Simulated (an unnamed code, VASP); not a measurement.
Given: the input of a run of VASP 6.6.1 on Pd.

The input POSCAR:

```
Pd
1.0
    0.0000000000      1.9067643606      1.9067643606
    1.9067643606      0.0000000000      1.9067643606
    1.9067643606      1.9067643606      0.0000000000
Pd
1
Direct
    0.0000000000      0.0000000000      0.0000000000
```

INCAR.step1

```
ALGO = Normal ; EDIFF = 1E-4
ENCUT = 520 ; GGA = PE
ISMEAR = -1 ; LASPH = T
LCHARG = F ; LREAL = F
LWAVE = T ; NBANDS = 11
NELM = 100 ; PREC = Accurate
SIGMA = 0.05
```

Contents of INCAR.step2:

```
ALGO = Normal ; BPARAM = 11.95
CPARAM = 0.0093 ; EDIFF = 1E-6
ENCUT = 520 ; ISIF = 2
ISMEAR = -1 ; ISTART = 1
IVDW_NL = 2 ; LASPH = T
LCHARG = F ; LMIXTAU = T
LREAL = F ; LUSE_VDW = T
LWAVE = F ; METAGGA = R2SCAN
NBANDS = 11 ; NELM = 100
PREC = Accurate ; SIGMA = 0.05
```

Contents of KPOINTS:

```
k-points
0
Gamma
  12 12 12
```

Potentials or basis: VASP PAW PBE potentials, release 64 (Pd).

The run is started by

```console
$ cat potpaw_PBE.64/Pd/POTCAR > POTCAR
$ cp INCAR.step1 INCAR
$ mpirun -np 1 vasp_std > vasp.out
$ cp INCAR.step2 INCAR
$ mpirun -np 1 vasp_std > vasp.out
```

Problem. Translate it to the unnamed code. Potentials there: unnamed-code PAW.

Solution. As run (the cutoff follows the program's own potentials):

Contents of input.yaml:

```yaml
crystal:
  lattice:
    - [0.0, 1.9067643606, 1.9067643606]
    - [1.9067643606, 0.0, 1.9067643606]
    - [1.9067643606, 1.9067643606, 0.0]
  atoms:
    - { symbol: Pd, position: [0.0, 0.0, 0.0] }
hamiltonian:
  xc: r2scan
  pseudopotentials: { kind: paw }
  dispersion: rvv10
kpoints:
  mp_grid: { grid: [12, 12, 12] }
scf:
  occupations: { method: fermi_dirac, width: 0.05 }
output:
  forces: true
  stress: true
  eigenvalues: true
```

Potentials or basis: unnamed-code PAW.

Command:

```console
$ dft run input.yaml --threads 2 --pin off --max-ram 5120MiB --backend cpu --events-out ev --progress --plain --runs-dir out
```

Both were run:

|  | VASP | unnamed code | unnamed code less VASP |
| --- | --- | --- | --- |
| gap on the k mesh at the Fermi level (eV) | none | none | - |
| pressure (GPa) | 15.2 | 13.6 | -1.62 |

A gap of «none» marks a metal or a gap that the smearing closes. The two sets of potentials don't hold the same shells in valence.

Caveats: pairwise dispersion overbinds metals, which lowers pressure and volume; so large a pressure means that the cell lies far from this level's equilibrium, or that cutoff or potentials fall short (VASP); the potentials were made for another functional, which shifts forces and pressure (VASP); the pressure holds a Pulay correction of +0.3 GPa for the finite cutoff (unnamed code); the PAW data sets come from PBE, with cores solved anew for the run's functional, which leaves a small shift of forces and pressure (unnamed code).

Time and hardware:

|  | VASP | unnamed code |
| --- | --- | --- |
| wall time | not given | 1.2 s |
| run on | 1 core | 2 threads |
| processor | Intel Xeon Platinum 8488C (Sapphire Rapids) | Intel Xeon Platinum 8488C (Sapphire Rapids) |
| launch command | `mpirun -np 1 vasp_std > vasp.out` | `dft run input.yaml --threads 2 --pin off --max-ram 5120MiB --backend cpu --events-out ev --progress --plain --runs-dir out` |

Each run was timed once on a shared host, so it is rough. A run may also have computed things that aren't shown. The unnamed code was a development build.
